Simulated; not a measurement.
# In: the effect of functional

The system is In.

```
CELL_PARAMETERS angstrom
-1.63624 1.63624 2.49008
1.63624 -1.63624 2.49008
1.63624 1.63624 -2.49008
ATOMIC_POSITIONS crystal
In 0.00000 0.00000 0.00000
```

The cell isn't the ideal one: volume scaled by 1.02.

Alike in all runs:

| Item | Value |
| --- | --- |
| Program | unnamed code |
| Task | single point |
| Potentials or basis | all-electron LAPW, scalar-relativistic |
| Cutoff | 176 eV (chosen from the basis error) |
| Basis error allowed | 0.001 eV/atom |
| k mesh | 11 × 11 × 11 |
| Occupations | fermi-dirac, width 0.05 eV |
| Spin | no spin polarisation |

```csv
functional,pressure (GPa)
LDA,-3.2
PBEsol,?
r2SCAN,-0.6
```

Question: What does the run with functional PBEsol give?

Answer: Pressure -1.7 GPa.

Runs at the PBE level aren't shown here.

Timing: 3 timed runs behind this took 5.9 to 7.4 s of wall time each, on one thread of Intel Xeon Platinum 8488C (Sapphire Rapids). The hosts were shared, so the times are rough. The program was a development build.
